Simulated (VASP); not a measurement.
Here is a VASP 6.6.1 calculation.

Contents of run.py:

```python
from ase.calculators.vasp import Vasp
from ase.dft.bandgap import bandgap
from ase.io import read

atoms = read('POSCAR')
calc = Vasp(
    directory='calc',
    pp='PBE',
    setups='recommended',
    prec='Accurate',
    encut=520,
    ediff=1e-06,
    ismear=0,
    sigma=0.05,
    lreal=False,
    lasph=True,
    nelm=60,
    algo='Normal',
    isif=2,
    lwave=False,
    lcharg=True,
    lorbit=11,
    lsorbit=True,
    gga_compat=False,
    metagga='R2SCAN',
    lhfcalc=True,
    aexx=0.5,
    lmixtau=True,
    precfock='Normal',
    hfrcut=-1,
    ivdw=3,
    lvhar=True,
    kpts=[4, 4, 4],
    gamma=True,
    nbands=20,
)
atoms.calc = calc

print('energy (eV):', atoms.get_potential_energy())
print('free energy (eV):', atoms.get_potential_energy(force_consistent=True))
print('forces (eV/A):')
print(atoms.get_forces())
print('stress (eV/A^3, Voigt):', atoms.get_stress())
print('Fermi level (eV):', calc.get_fermi_level())
gap, top, bottom = bandgap(calc)
print('band gap (eV):', gap, 'from (spin, k, band)', top, 'to', bottom)
```

The input POSCAR:

```
MgTe
1.0
    0.0000000000      2.9723952200      2.9723952200
    2.9723952200      0.0000000000      2.9723952200
    2.9723952200      2.9723952200      0.0000000000
Te Mg
1 1
Direct
    0.5000000000      0.5000000000      0.5000000000
    0.0000000000      0.0000000000      0.0000000000
```

Potentials or basis: VASP PAW PBE potentials, release 64 (Te, Mg).

The run is started by

```bash
$ python run.py
```

Problem. What does it give for the pressure?

Solution. -2.5 GPa.

Problem. What does it give for the dispersion energy per atom?

Solution. -0.128 eV.

Caveat: the k mesh is coarse (spacing up to 0.46 Å⁻¹), so the values aren't converged, least of all with exact exchange; the PAW data sets were made with another functional, which shifts forces and pressure a little.

The VASP run behind this (2 atoms in its input) took 34 min of wall time on one MPI rank of Intel Xeon Platinum 8375C (Ice Lake). The host was shared with other jobs, which can slow a run.
